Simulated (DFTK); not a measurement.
# Ir (Fm-3m) in DFTK: a series of runs

The runs below take Ir through band structure, equation of state, with BJ06, BLYP.

Program: DFTK 0.8.2. These are calculated values, not measurements. Logs are shortened: lines on timing, memory, paths and dates and some standing lists are left out, and cuts for length are marked.

## (1) The crystal as given

It takes space group Fm-3m (No. 225, cubic). Conventional cell: a = 3.831 Å, b = 3.831 Å, c = 3.831 Å, α = 90.00°, β = 90.00°, γ = 90.00°. Around Ir (site symmetry m-3m) lie 12 Ir at 2.71 Å.

## (2) Band structure, BJ06

run.jl reads:

```julia
using DFTK
using PseudoPotentialData
using Unitful, UnitfulAtomic
using LinearAlgebra, Printf
include("save.jl")
disable_threading()

lines = readlines("Ir.cif")
tag(name) = parse(Float64, split(only(filter(startswith(name), lines)))[2])
a, b, c = tag.(["_cell_length_a", "_cell_length_b", "_cell_length_c"])
α, β, γ = deg2rad.(tag.(["_cell_angle_alpha", "_cell_angle_beta", "_cell_angle_gamma"]))
cx, cy  = cos(β), (cos(α) - cos(β) * cos(γ)) / sin(γ)
lattice = austrip(1u"Å") * [a b*cos(γ) c*cx; 0 b*sin(γ) c*cy; 0 0 c*sqrt(1 - cx^2 - cy^2)]
sites     = split.(lines[findlast(startswith("_atom_site_"), lines)+1:end])
symbols   = [Symbol(s[2]) for s in sites]
positions = [parse.(Float64, s[5:7]) for s in sites]
pseudopotentials = Dict(:Ir => "Ir.upf")
elements = Dict(s => ElementPsp(s, pseudopotentials; rcut=10.0) for s in unique(symbols))
atoms    = [elements[s] for s in symbols]

build_model(lattice, positions; symmetries=true) =
    model_DFT(lattice, atoms, positions;
              functionals=[:mgga_x_tb09, :lda_c_pw],
              temperature=austrip(0.05u"eV"),
              smearing=Smearing.FermiDirac(),
              symmetries)
Ecut  = 34.0  # hartree
kgrid = [11, 11, 11]
tol   = 1e-6
to_GPa = ustrip(uconvert(u"GPa", 1u"hartree/bohr^3"))

model = build_model(lattice, positions)
basis = PlaneWaveBasis(model; Ecut, kgrid)
display(basis)
scfres = self_consistent_field(basis;
                               tol,
                               nbandsalg=AdaptiveBands(model; n_bands_converge=13))
display(scfres.energies)
@printf "Fermi level: %.6f eV\n" ustrip(auconvert(u"eV", something(scfres.εF, NaN)))
println("Levels at the first k-point (eV): ", round.(ustrip.(auconvert.(u"eV", scfres.eigenvalues[1][1:scfres.n_bands_converge])); digits=4))
save_scf!(scfres)

points = Dict("G" => [0.0, 0.0, 0.0], "K" => [0.375, 0.375, 0.75], "L" => [0.5, 0.5, 0.5], "U" => [0.625, 0.25, 0.625], "W" => [0.5, 0.25, 0.75], "X" => [0.5, 0.0, 0.5])
segments = [("G", "X", 7), ("X", "W", 4), ("W", "K", 3), ("K", "G", 7), ("G", "L", 6), ("L", "U", 4), ("U", "W", 3), ("W", "L", 5), ("L", "K", 4), ("U", "X", 3)]
kcoords = vcat([[points[a] + t * (points[b] - points[a]) for t in range(0, 1, n)] for (a, b, n) in segments]...)
bands = compute_bands(scfres, ExplicitKpoints(kcoords); n_bands=15, tol=1e-5)
for (k, ε) in zip(bands.basis.kpoints, bands.eigenvalues)
    @printf "%d %8.4f %8.4f %8.4f " k.spin k.coordinate...
    println(join([@sprintf("%9.4f", e) for e in ustrip.(auconvert.(u"eV", ε .- scfres.εF))]))
end
results["band_energies"] = rows(bands.eigenvalues); results["band_kpoints"] = rows(kcoords)
```

Ir.cif reads:

```cif
data_Ir
_cell_length_a 2.70906750
_cell_length_b 2.70906750
_cell_length_c 2.70906750
_cell_angle_alpha 60.00000000
_cell_angle_beta 60.00000000
_cell_angle_gamma 60.00000000
_space_group_name_H-M_alt 'P1'
_space_group_name_Hall 'P 1'
_space_group_IT_number 1
loop_
_space_group_symop_operation_xyz
'x,y,z'
loop_
_atom_site_label
_atom_site_type_symbol
_atom_site_symmetry_multiplicity
_atom_site_Wyckoff_symbol
_atom_site_fract_x
_atom_site_fract_y
_atom_site_fract_z
_atom_site_occupancy
Ir1 Ir 1 a 0.0000000000 0.0000000000 0.0000000000 1
```

Potentials or basis: in-house norm-conserving set (r2SCAN, scalar relativistic).

The run is started by

```console
julia --threads=1 run.jl  # save.jl only writes the numbers to a file and isn't shown; printed stress counts tension as positive; times include loading and compiling
```

Output:

```text
[... set-up lines left out ...]
n     Energy            log10(ΔE)   log10(Δρ)   log10(Δτ)   Diag   Δtime
---   ---------------   ---------   ---------   ---------   ----   ------
  1   -94.81944504248                   -1.04        0.77    4.3    3.37s
  2   -94.45950064928   +   -0.44       -1.08       -0.27    2.0    2.96s
  3   -94.58160543232       -0.91       -1.43       -0.83    2.1    1.90s
  4   -94.57723283839   +   -2.36       -1.61       -1.94    1.0    2.13s
  5   -94.60138556599       -1.62       -2.28       -1.47    1.0    2.35s
  6   -94.59935975677   +   -2.69       -2.54       -2.67    1.4    1.40s
  7   -94.60254630151       -2.50       -3.22       -2.33    2.0    2.41s
  8   -94.60240232534   +   -3.84       -3.45       -3.76    2.0    1.54s
  9   -94.60275927640       -3.45       -4.00       -3.27    1.8    2.55s
 10   -94.60275706644   +   -5.66       -4.16       -4.71    1.4    1.47s
 11   -94.60281213512       -4.26       -4.62       -4.10    1.2    2.31s
 12   -94.60281023010   +   -5.72       -4.76       -5.49    1.7    1.42s
 13   -94.60283367968       -4.63       -5.21       -4.48    1.7    2.43s
 14   -94.60282417994   +   -5.02       -5.67       -4.93    1.7    1.45s
 15   -94.60282627086       -5.68       -6.58       -5.63    1.6    2.34s
Energy breakdown (in Ha):
    Kinetic             32.6148745
    AtomicLocal         -60.2194308
    AtomicNonlocal      6.6960670
    Ewald               -91.5082882
    PspCorrection       4.9760022
    Hartree             14.9276227
    Xc                  -2.0892057
    Entropy             -0.0004679

    total               -94.602826270865
Fermi level: 17.056840 eV
Levels at the first k-point (eV): [-76.1335, -32.5456, -32.5456, -32.5456, 6.4276, 13.2916, 13.2916, 13.2916, 15.8627, 15.8627, 31.264, 36.7394, 36.7394]
1   0.0000   0.0000   0.0000  -93.1904 -49.6024 -49.6024 -49.6024 -10.6293  -3.7652  -3.7652  -3.7652  -1.1942  -1.1942  14.2072  19.6826  19.6826  19.6826  25.3382
1   0.0833   0.0000   0.0833  -93.1845 -49.6549 -49.6220 -49.6220 -10.2174  -4.0664  -3.5350  -3.5350  -1.5385  -1.0757  14.9090  18.8354  19.8743  19.8743  27.5662
1   0.1667   0.0000   0.1667  -93.1685 -49.7957 -49.6754 -49.6754  -9.0823  -4.8114  -2.8576  -2.8576  -2.3548  -0.7416  16.8158  18.0562  19.9437  19.9437  27.9414
1   0.2500   0.0000   0.2500  -93.1466 -49.9820 -49.7479 -49.7479  -7.7019  -5.6916  -2.8987  -1.7820  -1.7820  -0.2581  18.0520  18.3684  18.3684  19.4761  23.5053
1   0.3333   0.0000   0.3333  -93.1247 -50.1618 -49.8198 -49.8198  -7.2130  -6.4587  -1.8241  -0.4308  -0.4308   0.2619  15.5376  15.5376  16.8560  20.4705  22.3200
1   0.4167   0.0000   0.4167  -93.1086 -50.2895 -49.8721 -49.8721  -7.5151  -6.9665   0.6341   0.6701   0.8858   0.8858  12.9668  13.0610  13.0610  21.1698  24.6012
[... 38 lines left out ...]
1   0.5625   0.1250   0.5625  -93.1029 -50.3027 -49.9416 -49.8753  -7.3845  -6.7972  -0.6846   0.2674   1.2753   4.8123   9.1775  12.2918  13.1250  22.5276  25.4284
1   0.5000   0.0000   0.5000  -93.1028 -50.3355 -49.8912 -49.8912  -7.6963  -7.1429   0.8261   1.4987   1.4987   2.2113  10.8588  12.0338  12.0338  21.7358  25.4912
```

It took 47 s on 1 thread of Intel Xeon 6975P-C (Granite Rapids), shared host; peak memory 1.5 GiB.

Results:

```yaml
Band_gap_on_the_k_mesh: none (metal or under the smearing width)
```

Levels at the corners of the path, in eV from the Fermi level:
```
point  band 4  band 5  band 6  band 7  band 8  band 9  band 10  band 11  band 12  band 13
    Γ  -49.60  -10.63   -3.77   -3.77   -3.77   -1.19    -1.19    14.21    19.68    19.68
    X  -49.89   -7.70   -7.14    0.83    1.50    1.50     2.21    10.86    12.03    12.03
    W  -49.90   -6.07   -4.67   -4.67   -1.73    1.50     8.54     9.44     9.44    13.60
    K  -49.83   -6.75   -5.77   -2.66   -0.86    0.65     6.72     8.03    11.78    15.82
    Γ  -49.60  -10.63   -3.77   -3.77   -3.77   -1.19    -1.19    14.21    19.68    19.68
    L  -49.71   -7.80   -3.90   -3.90   -0.24    0.90     0.90     7.54    13.86    19.68
    U  -49.83   -6.75   -5.77   -2.66   -0.86    0.65     6.72     8.03    11.78    15.82
    W  -49.90   -6.07   -4.67   -4.67   -1.73    1.50     8.54     9.44     9.44    13.60
    L  -49.71   -7.80   -3.90   -3.90   -0.24    0.90     0.90     7.54    13.86    19.68
    K  -49.83   -6.75   -5.77   -2.66   -0.86    0.65     6.72     8.03    11.78    15.82
    U  -49.83   -6.75   -5.77   -2.66   -0.86    0.65     6.72     8.03    11.78    15.82
    X  -49.89   -7.70   -7.14    0.83    1.50    1.50     2.21    10.86    12.03    12.03
```

Caveat: the program leaves the constant c of mgga_x_tb09 at 1, so the potential is Becke-Johnson's (BJ06) and not Tran and Blaha's, with levels but no total energy; the potentials were made for another functional, which shifts forces and pressure; spin-orbit coupling is left out, which moves the levels of the heavy elements.

## (3) Equation of state, BLYP

run.jl reads:

```julia
using DFTK
using PseudoPotentialData
using Unitful, UnitfulAtomic
using LinearAlgebra, Printf
include("save.jl")
disable_threading()

lines     = readlines("POSCAR")
lattice   = austrip(1u"Å") * parse(Float64, lines[2]) * hcat([parse.(Float64, split(l)) for l in lines[3:5]]...)
symbols   = vcat([fill(Symbol(s), parse(Int, n)) for (s, n) in zip(split(lines[6]), split(lines[7]))]...)
positions = [parse.(Float64, split(l)[1:3]) for l in lines[9:8+length(symbols)]]
pseudopotentials = PseudoFamily("cp2k.nc.sr.pbe.v0_1.semicore.gth")
elements = Dict(s => ElementPsp(s, pseudopotentials) for s in unique(symbols))
atoms    = [elements[s] for s in symbols]

build_model(lattice, positions; symmetries=true) =
    model_DFT(lattice, atoms, positions;
              functionals=[:gga_x_b88, :gga_c_lyp],
              temperature=austrip(0.05u"eV"),
              smearing=Smearing.FermiDirac(),
              symmetries)
Ecut  = 58.0  # hartree
kgrid = [8, 8, 8]
tol   = 1e-6
to_GPa = ustrip(uconvert(u"GPa", 1u"hartree/bohr^3"))

results["points"] = []
for scale in [0.94, 0.96, 0.98, 1.0, 1.02, 1.04, 1.06]
    println("\n=== scale = ", scale)
    model = build_model(cbrt(scale) * lattice, positions)
    basis = PlaneWaveBasis(model; Ecut, kgrid)
    t0 = time()
    scfres = self_consistent_field(basis;
                                   tol,
                                   nbandsalg=AdaptiveBands(model; n_bands_converge=13))
    seconds = time() - t0
    @printf "SCF: %d iterations, %.1f s\n" scfres.n_iter seconds
    forces = compute_forces_cart(scfres)
    stress = compute_stresses_cart(scfres)
    @printf "V = %.5f Å^3  F = %.8f Ha  max force = %.5f eV/Å  p = %.4f GPa\n" ustrip(auconvert(u"Å^3", model.unit_cell_volume)) scfres.energies.total ustrip(auconvert(u"eV/Å", maximum(norm, forces))) (-tr(stress) / 3 * to_GPa)
    push!(results["points"], save_scf!(scfres; forces, stress, d=Dict{String,Any}("seconds" => seconds, "n_matvec" => get(scfres, :n_matvec, 0))))
end

# third-order Birch-Murnaghan fit in x = V^(-2/3)
V = [0.94, 0.96, 0.98, 1.0, 1.02, 1.04, 1.06] * abs(det(lattice))
E = [p["total"] for p in results["points"]]
x = V .^ (-2 / 3)
c = [x .^ 0 x x .^ 2 x .^ 3] \ E
Δ = c[3]^2 - 3c[2] * c[4]
if Δ > 0
    x0 = (-c[3] + sqrt(Δ)) / 3c[4]
    B0 = 4 / 9 * x0^(7 / 2) * (2c[3] + 6c[4] * x0)
    @printf "V0 = %.4f Å^3  B0 = %.2f GPa\n" ustrip(auconvert(u"Å^3", x0^(-3 / 2))) B0 * to_GPa
end
```

POSCAR reads:

```
Ir
1.0
    0.0000000000      1.9156000000      1.9156000000
    1.9156000000      0.0000000000      1.9156000000
    1.9156000000      1.9156000000      0.0000000000
Ir
1
Direct
    0.0000000000      0.0000000000      0.0000000000
```

Potentials or basis: cp2k.nc.sr.pbe.v0_1.semicore.gth (PBE, GTH).

The run is started by

```console
julia --threads=1 run.jl  # save.jl only writes the numbers to a file and isn't shown; printed stress counts tension as positive; times include loading and compiling
```

Wall time 4.1 min (1 thread of Intel Xeon 6975P-C (Granite Rapids), shared host); peak memory 1.7 GiB.

The run converged, but some of its settings lie outside the range that counts as converged, so its numbers aren't taken as properties of the crystal.

What came out:

- Equilibrium volume: 15.15 Å³/atom (rough: see the caveat)
- Bulk modulus: 296 GPa (rough)

Caveat: the minimum lies near or beyond the end of the volumes run; the cutoff is short for these potentials, so energies and forces aren't converged, fitted volumes are rough and the log's stress (off by 3 to 10 GPa or more in trials) isn't used; the potentials were made for another functional, which shifts forces and pressure.
